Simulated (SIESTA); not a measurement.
Input of a SIESTA 5.4.2 run:

File Sc3InC.fdf:

```
SystemName                      Sc3InC
SystemLabel                     Sc3InC
NumberOfSpecies                 3
NumberOfAtoms                   5
%block ChemicalSpeciesLabel
  1  49 In
  2  21 Sc
  3   6 C
%endblock ChemicalSpeciesLabel

LatticeConstant                 1.0 Ang
%block LatticeVectors
     4.5506203700     0.0000000000     0.0000000000
     0.0000000000     4.5506203700     0.0000000000
     0.0000000000     0.0000000000     4.5506203700
%endblock LatticeVectors
AtomicCoordinatesFormat         Fractional
%block AtomicCoordinatesAndAtomicSpecies
     0.0026810000    -0.0022370000     0.0057100000  1  In
     0.4948720000     0.4947790000    -0.0120320000  2  Sc
     0.0030100000     0.5142560000     0.4964320000  2  Sc
     0.5030530000    -0.0064410000     0.4908610000  2  Sc
     0.4855590000     0.4943670000     0.5020400000  3  C
%endblock AtomicCoordinatesAndAtomicSpecies

%block kgrid.MonkhorstPack
    6   0   0  0.0
    0   6   0  0.0
    0   0   6  0.0
%endblock kgrid.MonkhorstPack
XC.Functional                   GGA
XC.Authors                      PBE
PAO.BasisSize                   DZP
PAO.EnergyShift                 0.003 Ry
Mesh.Cutoff                     800 Ry
OccupationFunction              FD
ElectronicTemperature           0.05 eV
MaxSCFIterations                120
SCF.MustConverge                false
SCF.Mixer.Method                Pulay
SCF.Mixer.Weight                0.25
SCF.Mixer.History               8
SCF.DM.Tolerance                5.0e-05
SCF.H.Tolerance                 1.0e-03 eV
WriteForces                     true
Charge.Mulliken                 end
%block PAO.Basis
  In 4
  n=5 0 2
    6.996 0.000
  n=5 1 2
    9.500 0.000
  n=4 2 2
    4.106 0.000
  n=5 2 1
    9.500
  Sc 5
  n=3 0 2
    3.326 0.000
  n=4 0 2
    9.168 0.000
  n=3 1 2
    3.797 0.000
  n=4 1 1
    9.168
  n=3 2 2
    7.010 0.000
%endblock PAO.Basis
```

Potentials or basis: PseudoDojo 0.4 standard (PBE files), DZP (energy shift 0.003 Ry; two zetas on semicore shells).

Run with:

```console
$ siesta < Sc3InC.fdf > Sc3InC.out 2>&1
```

Task: Estimate the band gap on the k mesh.

Result: None (metal or under the smearing width).

Task: What does it give for the pressure?

Result: 0.7 GPa.

Task: Predict the largest force.

Result: 0.695 eV/Å.

Forces in eV/Å, atoms in the order of the input:
```
In  -0.127  0.080 -0.234
Sc   0.112  0.000  0.453
Sc  -0.443 -0.535 -0.012
Sc  -0.115  0.328  0.139
C    0.573  0.128 -0.350
```

Caveat: the basis of atomic orbitals isn't converged, which shifts pressures, moduli and gaps.

Time and hardware: the PBE single point behind this (5 atoms in its input) took 5 min of wall time on one thread of Arm Neoverse V1. The host was shared, so the time is rough.
